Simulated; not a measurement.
# BP (zincblende type): a single-point run

Wanted: a converged single-point run for BP (zincblende type), and a check of what comes out. The structure is shown as the input types it.

Method: DFT, PBEsol, all-electron LAPW, scalar-relativistic.

**Experimental background.**

Cubic BP has the zinc-blende structure ($F\bar{4}3m$), in which each atom forms four short, strong and only weakly polar covalent bonds, making the crystal stiff and its thermal expansion small.

X-ray diffraction gives a lattice parameter of $4.534\ \text{Å}$ for crystals grown from boron dissolved in nickel [1], $4.5356 \pm 0.0009\ \text{Å}$ for powder made by magnesium reduction of $\mathrm{BPO_4}$ [1], and $4.535 \pm 0.001\ \text{Å}$ for a polycrystalline bulk sintered at high pressure and recovered [2]. A metal-flux-grown single crystal gives larger values, $4.5383 \pm 0.0008\ \text{Å}$ at $100\ \text{K}$ and $4.5399 \pm 0.0008\ \text{Å}$ at $300\ \text{K}$ [3]. The full spread, about $0.006\ \text{Å}$, exceeds the change between those two temperatures. Zero-point expansion, absent from a static calculation, is larger still, roughly $0.01\ \text{Å}$. The linear expansion coefficient at room temperature is $(3.2 \pm 0.2) \times 10^{-6}\ \text{K}^{-1}$, from a fit to combined single-crystal X-ray and powder neutron data [3].

The stiffness of the network was measured at $300\ \text{K}$ by compression in neon up to $55\ \text{GPa}$. A Vinet fit to single-crystal data gives $B_0 = 179 \pm 1\ \text{GPa}$ and $B_0' = 3.3 \pm 0.1$ [4]. A Murnaghan fit to two powders and one single crystal together, with the zero-pressure cell volume fixed at $93.45\ \text{Å}^3$, gives $174 \pm 2\ \text{GPa}$ and $3.2 \pm 0.2$ [1]. The form of equation is unlikely to explain the difference, since three forms gave nearly equal results for the single-crystal data [4]. Earlier elastic measurements, quoted in both papers, gave $173\ \text{GPa}$ [1, 4].

Nanoindentation of the sintered bulk yields an isotropic Young's modulus of $362 \pm 36\ \text{GPa}$ and a shear modulus of $157 \pm 16\ \text{GPa}$ [2]. Both rest on a Poisson's ratio of $0.15$, estimated from an earlier experimental bulk modulus of $174\ \text{GPa}$ [2].

The slight polarity of the bonds splits the zone-centre optical mode. In the ambient Raman spectrum the TO component is a very weak band at $794\ \text{cm}^{-1}$ [1]. Nonlinear fits to data taken in neon give zero-pressure slopes of $5.77$ (TO) and $5.38\ \text{cm}^{-1}\,\text{GPa}^{-1}$ (LO) [1]; an earlier LO value, measured in methanol-ethanol and quoted there, is $4.89\ \text{cm}^{-1}\,\text{GPa}^{-1}$ [1]. With $B_0 = 174\ \text{GPa}$, the mode Grüneisen parameters are $1.26$ (TO) and $1.13$ (LO) [1]. The abstract of the same paper prints $1.16$ and $1.04$ [1], but the fitted slopes reproduce the former pair.

Sources

[1] "Boron phosphide under pressure: in situ study by Raman scattering and X-ray diffraction" (2015, arXiv:1505.05714)
[2] "Mechanical properties of boron phosphides" (2019, arXiv:1901.06272)
[3] "Thermal expansion coefficients of high thermal conducting BAs and BP materials" (2019, arXiv:1906.04101)
[4] "Equation of state of single-crystal cubic boron phosphide" (2014, arXiv:1407.1677)

This is context; the session makes no direct comparison.

## (1) Starting point

The structure is cubic, space group F-43m (No. 216). The conventional cell has a = 4.196 Å, b = 4.196 Å, c = 4.196 Å, α = 90.00°, β = 90.00°, γ = 90.00°. Around B (site symmetry -43m) lie 4 P at 1.82 Å. P (site symmetry -43m) has 4 B at 1.82 Å in its first shell of neighbours.

Coordinates:

```xyz
2
Lattice="0.0000 2.0981 2.0981 2.0981 0.0000 2.0981 2.0981 2.0981 0.0000" Properties=species:S:1:pos:R:3 pbc="T T T"
B     0.0000    0.0000    0.0000
P     1.0490    1.0490    1.0490
```

## (2) Input and run

Contents of input.yaml:

```yaml
crystal:
  lattice:
    - [0.0, 2.0980605176, 2.0980605176]
    - [2.0980605176, 0.0, 2.0980605176]
    - [2.0980605176, 2.0980605176, 0.0]
  atoms:
    - { symbol: B, position: [0.0, 0.0, 0.0] }
    - { symbol: P, position: [0.25, 0.25, 0.25] }
kpoints:
  mp_grid: { grid: [1, 1, 1] }
scf:
  occupations: { method: fermi_dirac, width: 0.05 }
  max_iter: 75
hamiltonian:
  xc: pbesol
  pseudopotentials: { kind: all_electron, lapw: { basis_error: 0.001 } }
output:
  forces: true
  stress: true
  eigenvalues: true
  populations: true
```

Run with:

```console
> dft run input.yaml --threads 1 --pin off --max-ram 2048MiB --backend cpu --events-out ev --progress --plain --runs-dir out
```

What happens when this is run?

This run ends as converged. It gives a pressure of 194 GPa, which is large; a structure far from rest gives such values too, whatever the setting.

The suspect setting: kpoints.mp_grid.grid is [1, 1, 1]. The zone is sampled at a single point, which suits only large cells or molecules.

The test: set kpoints.mp_grid.grid to [15, 15, 15].

Cost: of two timed runs behind this (inputs of 2 atoms), the shorter needed 0.99 s of wall time and the longer 16 s, on one thread of Arm Neoverse V1. The hosts were shared with other jobs. The program was a development build.
